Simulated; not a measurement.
## NaHF$_{2}$ (R-3m), a sublattice moved along a line

These are results of DFT PBEsol, scalar-relativistic, plane waves, PAW, not measurements. Settings: plane waves to 420 eV, k-mesh 9×9×9 (Γ-centred), Gaussian smearing 0.05 eV. No spin polarisation. Energies are free energies at this smearing, counted from the undisturbed cell; pressure is positive in compression.

The undisturbed cell (as given, not relaxed at this level; it stands at -4.0 GPa, and it needn't be the usual structure):

```yaml
crystal:
  lattice:
    - [1.72845, 0.99792, 4.63887]
    - [-1.72845, 0.99792, 4.63887]
    - [0.00000, -1.99584, 4.63887]
  atoms:
    - { symbol: Na, position: [0.00000, 0.00000, 0.00000] }
    - { symbol: H, position: [0.50000, 0.50000, 0.50000] }
    - { symbol: F, position: [0.41000, 0.41000, 0.41000] }
    - { symbol: F, position: [0.59000, 0.59000, 0.59000] }
```

Every H atom is moved by x along the Cartesian unit vector (0.000, 0.000, 1.000); the cell and all other atoms stay fixed.

```csv
x (Å),ΔE (meV/cell)
-0.5000,2166.4
-0.2500,45.2
0.0000,0.0
0.0625,-4.2
0.1250,-11.7
0.1875,-5.5
0.3125,190.1
0.3750,504.4
0.4375,1103.2
```

Q: Predict the force along x on the moved atoms (eV/Å) at each point.

A:
```csv
x (Å),force along x on the moved atoms (eV/Å)
-0.5000,22.08
-0.2500,1.40
0.0000,0.00
0.0625,0.12
0.1250,0.07
0.1875,-0.35
0.3125,-3.43
0.3750,-6.93
0.4375,-12.70
```

Timing: 9 of the runs behind this (PBEsol single point; inputs of 4 atoms) needed 3.9 to 6 s of wall time each (median 4.3 s), on one thread of Arm Neoverse V1 (where recorded). Launch command of the longest: `dft run input.yaml --threads 1 --pin off --max-ram 2560MiB --backend cpu --events-out ev --progress --plain --runs-dir out`. Some hosts were shared, so the times are rough. The program was a development build.
